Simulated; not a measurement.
# Turning moments in GdPd3

System: GdPd3, an experimental structure (space group Pm-3m); the cell holds 4 atoms. Source: COD entry 1522422; the sample's temperature and pressure aren't taken into account, and it need not be the stable phase.

```
Pd Gd
1.0
     4.08000    0.00000    0.00000
     0.00000    4.08000    0.00000
     0.00000    0.00000    4.08000
Pd Gd
3 1
Cartesian
  0.0000 2.0400 2.0400
  2.0400 0.0000 2.0400
  2.0400 2.0400 0.0000
  0.0000 0.0000 0.0000
```

Site labels below count the atoms in this order, from 1.

Computed with an electronic-structure code, DFT, PBE, PAW, plane waves, scalar-relativistic.

- Plane-wave cutoff: 420 eV
- k-point mesh: 5×5×5 (Γ-centred)
- Occupations: Fermi–Dirac smearing, 0.1 eV
- Valence electrons: 72

The total moment includes the space between the atomic spheres.

With one magnetic atom in the cell its copies can only be parallel; orders in a larger cell may lie lower.

Spins are non-collinear (locally collinear form of the functional); moments are vectors (x, y, z) in μB. Without spin–orbit coupling a common rotation of all moments costs nothing, so only their relative directions matter.

With 10 runs in all, an end need not be the lowest state of the cell.

The run was started with:
```sh
dft run input.yaml --threads 4 --pin off --max-ram 9216MiB --backend cpu --events-out ev --progress --plain --runs-dir out
```

Machine: 4 threads of Arm Neoverse V1 (shared host).

A converged run took 17 to 92 s.

(1) Start Pd1 (0.00, 0.00, 1.00), Pd2 (0.00, 0.00, -1.00), Pd3 (0.00, 0.00, 1.00), Gd4 (0.00, 0.00, -7.00); opposed moments +-+- along z. What happens?

(2) Start Pd1 (-0.19, 0.90, -0.40), Pd2 (0.44, -0.52, -0.74), Pd3 (-0.84, 0.47, -0.27), Gd4 (-0.05, 5.32, 4.55); moments in random directions, preconditioner LDOS. What happens?

Results:

(1) It converges in 55 iterations: sizes Gd4 0.65 μB, net moment 0.72 μB, no gap; the program warns that the starting moments weren't kept; 1457 meV/atom above the lowest of 10 converged runs.

(2) It converges in 22 iterations: sizes Gd4 6.94 μB, net moment 7.12 μB, no gap; none of the 10 converged runs lies measurably lower.
